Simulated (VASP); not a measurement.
Runs of VASP 6.6.1 on VS2. The cell holds a slab with vacuum, 6 atoms: a = 3.269 Å, b = 3.269 Å, c = 23.987 Å, α = 90.00°, β = 90.00°, γ = 120.00°. 

| task | level | cell | smearing | atoms held fixed (from 0) | gap on the mesh (eV) | moment (μB) | largest force (eV/Å) |
| --- | --- | --- | --- | --- | --- | --- | --- |
| single point | PBE | the (0 0 1) slab of VS2, cut from the database cell, not relaxed | fermi-dirac 0.05 eV | - | none | (b) | 0.21 |
| relaxation of the atoms | PBE | atoms relaxed from: the (0 0 1) slab of VS2, cut from the database cell, not relaxed | gaussian 0.05 eV | [0, 4, 1] | none | 1.49 | - |
| work function | PBE | the (0 0 1) slab of VS2, cut from the database cell, not relaxed | gaussian 0.05 eV | - | none | 1.48 | 0.22 |
| relaxation of the atoms | PBE+D4 | atoms relaxed from: the (0 0 1) slab of VS2, cut from the database cell, not relaxed | gaussian 0.05 eV | [0, 4, 1] | none | (a) | - |

Alike in all rows: potentials or basis VASP PAW PBE potentials, release 64 (S, V_sv); spin collinear, ferromagnetic start; k mesh 9 × 9 × 1; cutoff (eV) 520.

Q: Fill in the values left out.

A: (a) 1.45; (b) 1.39.

A gap of «none» marks a metal or a gap under the smearing width.

Run times: 4 timed runs behind this took 2.9 to 47 min of wall time each, on one MPI rank of AMD EPYC 9R45 (Zen 5). Of these: PBE single point, 3.6 min; PBE+D4 relaxation, 34 min; PBE relaxation, 47 min. Launch command: `mpirun -np 1 vasp_std > vasp.out`. The times give a sense of scale, and aren't a controlled comparison. The hosts were shared with other jobs, which can slow a run.
